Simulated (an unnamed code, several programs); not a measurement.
NaCoO2 (R3m) from a database of computed structures, relaxed with r2SCAN in the unnamed code (plane waves, PAW): space group R3m (No. 160), trigonal; a = 2.865 Å, c = 15.867 Å in the conventional setting, 9.40 Å³ an atom. Na is surrounded by 6 O at 2.30–2.37 Å; Co is surrounded by 6 O at 1.93 Å; O is surrounded by 3 Co at 1.93 Å and 3 Na at 2.37 Å; O is surrounded by 3 Co at 1.93 Å and 3 Na at 2.30 Å. The cell was then scaled with its shape and fractional coordinates held, which makes it stiffer than a relaxed compression. No spin polarisation and no zero-point or thermal motion.

```
V (Å³/atom)  E (meV/atom)
      8.836         22.38
      9.118          5.27
      9.400          0.00
      9.964         17.97
```

(1) Pass a cubic E = c₀ + c₁u + c₂u² + c₃u³, with u = V − 9.329 Å³, through these points.

(2) Where is the minimum, and what bulk modulus follows?

(3) Predict the energy and the pressure at the withheld volume, 9.682 Å³.

Results:

(1) c₀ = 0.31, c₁ = -8.970, c₂ = 66.198, c₃ = -13.0245 (meV and Å³).

(2) dE/du = 0 at u = +0.069, so V₀ = 9.40 Å³. B = V₀ d²E/dV² = 9.40 × (2c₂ + 6c₃u) = 9.40 × 126.992 = 1193 meV/Å³, and 1 meV/Å³ is 0.16022 GPa: 191 GPa. A third-order Birch-Murnaghan fit to all five points gives 9.40 Å³ and 189 GPa.

(3) With u = +0.353: E ≈ 4.82 meV and P = −dE/dV ≈ -5.27 GPa. The run gives 4.74 meV and, from its stress, -5.24 GPa.

Run times: 5 of the runs behind this (r2SCAN single point; inputs of 4 atoms) needed 7.1 to 8 s of wall time each (median 7.4 s), on 2 threads of Arm Neoverse V2. Launch command: `dft run input.yaml --threads 2 --pin off --max-ram 2764MiB --backend cpu --events-out ev --progress --plain --runs-dir out`. The hosts were shared, so the times are rough. The unnamed code was a development build.
